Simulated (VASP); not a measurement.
# HfO2 (Fm-3m) in VASP: a series of runs

The runs below take HfO2 through single point, with PBE.

Program: VASP 6.6.1. These are calculated values, not measurements. Logs are shortened: lines on timing, memory, paths and dates and some standing lists are left out, and cuts for length are marked.

### Step 1. The crystal as given

The structure is cubic, space group Fm-3m (No. 225). Conventional cell: a = 5.115 Å, b = 5.115 Å, c = 5.115 Å, α = 90.00°, β = 90.00°, γ = 90.00°. Hf (site symmetry m-3m) has 8 O at 2.21 Å as nearest neighbours. O (site symmetry -43m) has 4 Hf at 2.21 Å as nearest neighbours.

Measurements of this composition are mostly on another form, of space group No. 14.

### Step 2. Single point, PBE

File INCAR:

```
ALGO = Fast ; EDIFF = 1E-6
ENCUT = 520 ; GGA = PE
ISIF = 2 ; ISMEAR = 0
LASPH = True ; LCHARG = True
LELF = True ; LREAL = False
LVHAR = True ; LWAVE = False
NBANDS = 18 ; NELM = 100
PREC = Accurate ; SIGMA = 0.05
```

File KPOINTS:

```
k-points
0
Gamma
  8 8 8
```

File POSCAR:

```
HfO2
1.0
    0.0000000000      2.5575000000      2.5575000000
    2.5575000000      0.0000000000      2.5575000000
    2.5575000000      2.5575000000      0.0000000000
Hf O
1 2
Direct
    0.0000000000      0.0000000000      0.0000000000
    0.2500000000      0.2500000000      0.2500000000
    0.7500000000      0.7500000000      0.7500000000
```

Potentials or basis: VASP PAW PBE potentials, release 64 (Hf_pv, O).

Run with:

```
> cat potpaw_PBE.64/Hf_pv/POTCAR potpaw_PBE.64/O/POTCAR > POTCAR
> mpirun -np 1 vasp_std > vasp.out
```

OUTCAR:

```text
EDIFF = 1E-6
   ENCUT = 520
   GGA = PE
   ISIF = 2
   ISMEAR = 0
   LASPH = True
   LREAL = False
   NELM = 100
   PREC = Accurate

 ion  position               nearest neighbor table
   1  0.000  0.000  0.000-   3 2.21   3 2.21   3 2.21   2 2.21   3 2.21   2 2.21   2 2.21   2 2.21

   2  0.250  0.250  0.250-   1 2.21   1 2.21   1 2.21   1 2.21
   3  0.750  0.750  0.750-   1 2.21   1 2.21   1 2.21   1 2.21

  LATTYP: Found a face centered cubic cell.
 ALAT       =     5.1150000000

  Lattice vectors:

 A1 = (   0.0000000000,   2.5575000000,   2.5575000000)
 A2 = (   2.5575000000,   0.0000000000,   2.5575000000)
 A3 = (   2.5575000000,   2.5575000000,   0.0000000000)

Analysis of symmetry for initial positions (statically):
=====================================================================
 Subroutine PRICEL returns:
 Original cell was already a primitive cell.

 Routine SETGRP: Setting up the symmetry group for a
 face centered cubic supercell.

 Subroutine GETGRP returns: Found 48 space group operations
 (whereof 48 operations were pure point group operations)
 out of a pool of 48 trial point group operations.

The static configuration has the point symmetry O_h .

Analysis of symmetry for dynamics (positions and initial velocities):
=====================================================================
 Subroutine PRICEL returns:
 Original cell was already a primitive cell.

 Routine SETGRP: Setting up the symmetry group for a
 face centered cubic supercell.

 Subroutine GETGRP returns: Found 48 space group operations
 (whereof 48 operations were pure point group operations)
 out of a pool of 48 trial point group operations.

The dynamic configuration has the point symmetry O_h .

 Subroutine INISYM returns: Found 48 space group operations
 (whereof 48 operations are pure point group operations),
 and found     1 'primitive' translations

----------------------------------------------------------------------------------------

                                     Primitive cell

  volume of cell :      33.4562

  direct lattice vectors                    reciprocal lattice vectors
     0.000000000  2.557500000  2.557500000    -0.195503421  0.195503421  0.195503421
     2.557500000  0.000000000  2.557500000     0.195503421 -0.195503421  0.195503421
     2.557500000  2.557500000  0.000000000     0.195503421  0.195503421 -0.195503421

  length of vectors
     3.616851186  3.616851186  3.616851186     0.338621859  0.338621859  0.338621859

  position of ions in fractional coordinates (direct lattice)
     0.000000000  0.000000000  0.000000000
     0.250000000  0.250000000  0.250000000
     0.750000000  0.750000000  0.750000000

  ion indices of the primitive-cell ions
   primitive index   ion index
                 1           1
                 2           2
                 3           3

----------------------------------------------------------------------------------------

 KPOINTS: k-points

Automatic generation of k-mesh.
 Grid dimensions read from file:
 generate k-points for:    8    8    8

 Generating k-lattice:

  Cartesian coordinates                     Fractional coordinates (reciprocal lattice)
    -0.024437928  0.024437928  0.024437928     0.125000000  0.000000000  0.000000000
     0.024437928 -0.024437928  0.024437928     0.000000000  0.125000000  0.000000000
     0.024437928  0.024437928 -0.024437928     0.000000000  0.000000000  0.125000000

  Length of vectors
     0.042327732  0.042327732  0.042327732

  Shift w.r.t. Gamma in fractional coordinates (k-lattice)
     0.000000000  0.000000000  0.000000000

 Subroutine IBZKPT returns following result:
 ===========================================

 Found     29 irreducible k-points:

 Following reciprocal coordinates:
            Coordinates               Weight
  0.000000  0.000000  0.000000      1.000000
  0.125000  0.000000  0.000000      8.000000
  0.250000  0.000000  0.000000      8.000000
  0.375000  0.000000  0.000000      8.000000
  0.500000  0.000000  0.000000      4.000000
  0.125000  0.125000  0.000000      6.000000
[... 16 lines left out ...]
  0.500000  0.250000  0.125000     48.000000
 -0.375000  0.250000  0.125000     24.000000
 [... further k-points ...]
   k-points           NKPTS =     29   k-points in BZ     NKDIM =     29   number of bands    NBANDS=     18
   number of dos      NEDOS =    301   number of ions     NIONS =      3
   total plane-waves  NPLWV =  21952
   dimension x,y,z NGX =    28 NGY =   28 NGZ =   28
   dimension x,y,z NGXF=    56 NGYF=   56 NGZF=   56
   ions per type =               1   2
   NGX,Y,Z   is equivalent  to a cutoff of  12.87, 12.87, 12.87 a.u.
   NGXF,Y,Z  is equivalent  to a cutoff of  25.74, 25.74, 25.74 a.u.
 SYSTEM =  unknown system
   PREC   = accura    normal or accurate (medium, high low for compatibility)
   ISTART =      0    job   : 0-new  1-cont  2-samecut
   ICHARG =      2    charge: 1-file 2-atom 10-const
   ISPIN  =      1    spin polarized calculation?
   LNONCOLLINEAR =      F non collinear calculations
   LSORBIT =      F    spin-orbit coupling
   LASPH  =      T    aspherical Exc in radial PAW
   ENCUT  =  520.0 eV  38.22 Ry    6.18 a.u.   6.72  6.72  6.72*2*pi/ulx,y,z
   NELM   =    100;   NELMIN=  2; NELMDL= -5     # of ELM steps
   EDIFF  = 0.1E-05   stopping-criterion for ELM
   LREAL  =      F    real-space projection
   EDIFFG = 0.1E-04   stopping-criterion for IOM
   NSW    =      0    number of steps for IOM
   IBRION =     -1    ionic relax: 0-MD 1-quasi-New 2-CG
   NFREE  =      0    steps in history (QN), initial steepest desc. (CG)
   ISIF   =      2    stress and relaxation
   ISYM   =      2    0-nonsym 1-usesym 2-fastsym
   POTIM  = 0.5000    time-step for ionic-motion
   TEBEG  =    0.0;   TEEND  =   0.0 temperature during run
   PSTRESS=    0.0 pullay stress
   NELECT =      22.0000    total number of electrons
   NUPDOWN=      -1.0000    fix difference up-down
   EMIN   =  10.00;   EMAX   =-10.00  energy-range for DOS
   EFERMI =   0.00;   METHOD = LEGACY
   ISMEAR =     0;   SIGMA  =   0.05  broadening in eV -4-tet -1-fermi 0-gaus
   EFERMI_NEDOS =   21; number of points for ismear=-14 and -15
   IALGO  =     68    algorithm
   IMIX   =      4    mixing-type and parameters
     AMIX     =   0.40;   BMIX     =  1.00
     AMIX_MAG =   1.60;   BMIX_MAG =  1.00
  volume/ion in A,a.u.               =      11.15        75.26
  Fermi-wavevector in a.u.,A,eV,Ry     =   1.423607  2.690227 27.574337  2.026657
  Thomas-Fermi vector in A             =   2.544186
   LORBIT       =      0    0 simple, 1 ext, 2 COOP (PROOUT), +10 PAW based schemes
   GGA     = PE    functional components
   LHFCALC =     F    Hartree Fock is set to
   AEXX    =    0.0000 exact exchange contribution
   IVDW    =     0    specifies the selected vdW correction
   LEPSILON=     F    determine dielectric tensor
   LRPA    =     F    only Hartree local field effects (RPA)
 non-spin polarized calculation
 RMM-DIIS sequential band-by-band and
 Gauss-broadening in eV      SIGMA  =   0.05
  energy-cutoff  :      520.00
  volume of cell :       33.46
 maximum number of plane-waves:       934
   NGX = 13   NGY = 13   NGZ = 13

 number of electron      21.9999993 magnetization

 Free energy of the ion-electron system (eV)
  ---------------------------------------------------
  ext. energy  EPLUGINS =         0.00000000
  ---------------------------------------------------
  free energy    TOTEN  =       -30.23356060 eV

  energy without entropy =      -30.23356060  energy(sigma->0) =      -30.23356060

 E-fermi :   4.3813     XC(G=0): -11.6973

 val. band max:        4.0544654449   @ k =   0.5000   0.5000   0.0000
 cond. band min:       7.7837402317   @ k =   0.5000   0.5000   0.0000
 fundamental gap:      3.7292747868
 Fermi energy:         4.3812669518

 k-point     1 :       0.0000    0.0000    0.0000
  band No.  band energies     occupation
      1     -25.7571      2.00000
      2     -25.7571      2.00000
      3     -25.7571      2.00000
      4     -14.5140      2.00000
      5     -11.6119      2.00000
      6      -1.1274      2.00000
[... 10 lines left out ...]
     17      14.1450      0.00000
     18      18.0452      0.00000

 k-point     2 :       0.1250    0.0000    0.0000
  band No.  band energies     occupation
      1     -25.8161      2.00000
      2     -25.7636      2.00000
      3     -25.7636      2.00000
      4     -14.3193      2.00000
      5     -11.7712      2.00000
      6      -0.9819      2.00000
[... 10 lines left out ...]
     17      13.8951      0.00000
     18      17.4872      0.00000

 k-point     3 :       0.2500    0.0000    0.0000
  band No.  band energies     occupation
      1     -25.9537      2.00000
      2     -25.7793      2.00000
      3     -25.7793      2.00000
      4     -13.8538      2.00000
      5     -12.0983      2.00000
      6      -0.6209      2.00000
[... 10 lines left out ...]
     17      13.4424      0.00000
     18      16.4533      0.00000

 k-point     4 :       0.3750    0.0000    0.0000
  band No.  band energies     occupation
      1     -26.0851      2.00000
      2     -25.7949      2.00000
      3     -25.7949      2.00000
      4     -13.4397      2.00000
      5     -12.3064      2.00000
      6      -0.2584      2.00000
[... 375 lines left out ...]
      4     -13.4589      2.00000
      5     -12.3390      2.00000
      6      -0.6338      2.00000
[... 10 lines left out ...]
     17      13.6474      0.00000
     18      16.9946      0.00000

 k-point    23 :       0.5000    0.2500    0.1250
  band No.  band energies     occupation
      1     -26.0602      2.00000
      2     -25.8908      2.00000
      3     -25.8169      2.00000
      4     -13.0863      2.00000
      5     -12.4998      2.00000
      6      -0.6383      2.00000
[... 10 lines left out ...]
     17      14.6057      0.00000
     18      16.7987      0.00000

 k-point    24 :      -0.3750    0.2500    0.1250
  band No.  band energies     occupation
      1     -26.0856      2.00000
      2     -25.9101      2.00000
      3     -25.8257      2.00000
      4     -12.9927      2.00000
      5     -12.4906      2.00000
      6      -0.6427      2.00000
[... 10 lines left out ...]
     17      14.8768      0.00000
     18      16.7519      0.00000

 [... further k-points ...]

------------------------ aborting loop because EDIFF is reached ----------------------------------------

  FORCE on cell =-STRESS in cart. coord.  units (eV):
  Direction    XX          YY          ZZ          XY          YZ          ZX
  --------------------------------------------------------------------------------------
  -------------------------------------------------------------------------------------
  Total       -1.2442149     -1.2442149     -1.2442149      0.0000000      0.0000000      0.0000000
  in kB      -59.5839188    -59.5839188    -59.5839188      0.0000000      0.0000000      0.0000000
  external PRESSURE =     -59.5839188 kB  Pullay stress =       0.0000000 kB

 VOLUME and BASIS-vectors are now :
 -----------------------------------------------------------------------------
  energy-cutoff  :      520.00
  volume of cell :       33.46
      direct lattice vectors                 reciprocal lattice vectors
     0.000000000  2.557500000  2.557500000    -0.195503421  0.195503421  0.195503421
     2.557500000  0.000000000  2.557500000     0.195503421 -0.195503421  0.195503421
     2.557500000  2.557500000  0.000000000     0.195503421  0.195503421 -0.195503421

 POSITION                                       TOTAL-FORCE (eV/Angst)
 -----------------------------------------------------------------------------------
      0.00000      0.00000      0.00000         0.000000      0.000000      0.000000
      1.27875      1.27875      1.27875        -0.000000     -0.000000     -0.000000
      3.83625      3.83625      3.83625         0.000000      0.000000      0.000000
 -----------------------------------------------------------------------------------
    total drift:                                0.000000      0.000000      0.000000

  FREE ENERGIE OF THE ION-ELECTRON SYSTEM (eV)
  ---------------------------------------------------
  free  energy   TOTEN  =       -30.2335605959 eV

  energy  without entropy=      -30.2335605959  energy(sigma->0) =      -30.23356060
```

Run time: 24 s. Hardware: 1 thread of AMD EPYC 7R13 (Zen 3), shared host; peak memory 0.12 GiB.

Results:

| Item | Value |
| --- | --- |
| Free energy | -30.2336 eV |
| Pressure | -6.0 GPa |
| Band gap on the k mesh | 3.73 eV, direct |

Caveat: spin-orbit coupling is left out, which moves the levels of the heavy elements.

### Step 3. Single point, PBE

This run uses another cell than the first one, of 10.97 Å³/atom, 0.984 times its volume.

File INCAR:

```
PREC = Accurate
ENCUT = 520
EDIFF = 1E-6
ISMEAR = 0
SIGMA = 0.05
LREAL = F
LASPH = T
NELM = 80
ALGO = Normal
ISIF = 2
LWAVE = F
LCHARG = F
GGA = PE
NBANDS = 18
```

File KPOINTS:

```
Automatic mesh
0
Gamma
  8 8 8
```

File POSCAR:

```
HfO2
1.0
    0.0000000000      2.5434341935      2.5434341935
    2.5434341935      0.0000000000      2.5434341935
    2.5434341935      2.5434341935      0.0000000000
Hf O
1 2
Direct
    0.0000000000      0.0000000000      0.0000000000
    0.2500000000      0.2500000000      0.2500000000
    0.7500000000      0.7500000000      0.7500000000
```

Potentials or basis: VASP PAW PBE potentials, release 64 (Hf_pv, O).

Run with:

```
> cat potpaw_PBE.64/Hf_pv/POTCAR potpaw_PBE.64/O/POTCAR > POTCAR
> mpirun -np 1 vasp_std > vasp.out
```

It took 26 s on 1 thread of AMD EPYC 7R13 (Zen 3), shared host; peak memory 0.12 GiB.

The run converged. Its results:

```
Free energy            : -30.2468 eV
Pressure               : -2.1 GPa
Band gap on the k mesh : 3.77 eV, direct
```

Levels at points of the mesh, in eV from the valence-band top:
```
           k point  band 7  band 8  band 9  band 10  band 11  band 12  band 13  band 14  band 15  band 16
(0.00, 0.00, 0.00)   -5.28   -5.28   -0.60    -0.60    -0.60     3.86     3.86     5.76    10.30    10.30
(0.50, 0.00, 0.00)   -4.25   -3.03   -2.71    -1.82    -1.82     4.57     4.57     6.89     9.03     9.27
(0.50, 0.50, 0.00)   -3.44   -3.44   -1.51    -1.51     0.00     3.77     5.45     6.54     8.07     8.07
```

Caveat: spin-orbit coupling is left out, which moves the levels of the heavy elements.
